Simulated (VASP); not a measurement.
TaS2, 3 atoms in the cell. It takes space group Fmm2 (No. 42, orthorhombic). The conventional cell has a = 3.333 Å, b = 22.775 Å, c = 5.748 Å, α = 90.00°, β = 90.00°, γ = 90.00°. Around Ta (site symmetry mm2) lie 6 S at 2.90 to 2.95 Å and 6 Ta at 3.32 to 3.33 Å. S (site symmetry m) is surrounded by 3 Ta at 2.90 to 2.95 Å and 6 S at 3.32 to 3.33 Å. Measurements of this composition are mostly on another form, of space group No. 194.

```yaml
Program: VASP 6.6.1
Task: density of states
Functional: PBEsol
Potentials_or_basis: VASP PAW PBE potentials, release 64 (Ta_pv, S)
Cutoff: 520 eV
k_mesh: 9 × 9 × 9
Occupations: tetrahedron, width 0.1 eV
Spin: no spin polarisation
Dipole_correction: no
k_mesh_for_the_DOS: 14 × 14 × 14
Occupations_for_the_DOS: tetrahedron
Further_INCAR_settings: ALGO = Fast; EDIFF = 1e-07; NBANDS = 18
```

Potentials or basis: VASP PAW PBE potentials, release 64 (Ta_pv, S).

Command:

```console
$ cat potpaw_PBE.64/Ta_pv/POTCAR potpaw_PBE.64/S/POTCAR > POTCAR
$ cp INCAR.step1 INCAR
$ cp KPOINTS.step1 KPOINTS
$ mpirun -np 1 vasp_std > vasp.out
$ cp INCAR.step2 INCAR
$ cp KPOINTS.step2 KPOINTS
$ mpirun -np 1 vasp_std > vasp.out
```

Hardware: 1 thread of Intel(R) Xeon(R) Platinum 8488C (Sapphire Rapids), with other jobs on the host.

Estimate the wall time of this run.

Run time: 38 min on 1 thread of Intel(R) Xeon(R) Platinum 8488C (Sapphire Rapids) (shared host), peak memory 1.1 GiB. Counts: scf iterations 10, k points 428.
